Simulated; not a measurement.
Computed with an electronic-structure code, DFT PBE, scalar-relativistic, plane waves, PAW. All cells share a 420 eV cutoff and Γ-centred k meshes spaced at most about 0.3 Å⁻¹ (about 0.25 or finer for metals, 2π included). Spin is collinear.

These are static total energies at zero pressure.

Two forms of GaFe₃ were relaxed alike.

A. (parallel moments up to 2.1 μB)

```cif
data_structure
_symmetry_space_group_name_H-M 'Fm-3m'
_symmetry_Int_Tables_number 225
_cell_length_a 5.7583
_cell_length_b 5.7583
_cell_length_c 5.7583
_cell_angle_alpha 90.000
_cell_angle_beta 90.000
_cell_angle_gamma 90.000
_cell_volume 190.94
loop_
_atom_site_label
_atom_site_type_symbol
_atom_site_symmetry_multiplicity
_atom_site_Wyckoff_symbol
_atom_site_fract_x
_atom_site_fract_y
_atom_site_fract_z
_atom_site_occupancy
Ga1 Ga 4 a 0.00000 0.00000 0.00000 1
Fe1 Fe 4 b 0.50000 0.00000 0.00000 1
Fe2 Fe 8 c 0.25000 0.25000 0.75000 1
```

B. (parallel moments up to 2.4 μB)

```cif
data_structure
_symmetry_space_group_name_H-M 'P6/mmm'
_symmetry_Int_Tables_number 191
_cell_length_a 4.8786
_cell_length_b 4.8786
_cell_length_c 2.4860
_cell_angle_alpha 90.000
_cell_angle_beta 90.000
_cell_angle_gamma 120.000
_cell_volume 51.24
loop_
_atom_site_label
_atom_site_type_symbol
_atom_site_symmetry_multiplicity
_atom_site_Wyckoff_symbol
_atom_site_fract_x
_atom_site_fract_y
_atom_site_fract_z
_atom_site_occupancy
Ga1 Ga 1 b 0.00000 0.00000 0.50000 1
Fe1 Fe 3 f 0.50000 0.00000 0.00000 1
```

Problem. Which is lower in energy, and by how much?

Solution. A is lower, by 227 meV/atom. A has the BiF3 (D0_3) type, space group Fm-3m (No. 225), 11.9 Å³/atom and no gap on its mesh; B has space group P6/mmm (No. 191), 12.8 Å³/atom and no gap. Counting all near atoms (those within 1.25 times the shortest distance at each site; a plus sign parts nearer from farther groups), A has Ga 8+6, Fe 8+6 and B has Ga 2+12, Fe 6+4. The denser one is the lower, and pressure would at first widen the difference. Origin: A, reached from a Materials Project cell; B, invented. The lowest form computed isn't among them: it has the Cu3Au (L1_2) type, space group Pm-3m (No. 221), 12.2 Å³/atom, is reached from a cell as deposited in COD and lies 39 meV/atom below the best shown.

Another magnetic order may lie lower. Cells relaxed within their symmetry can be saddle points. Some candidate types were left out of the draw beforehand, so a known form may be missing.
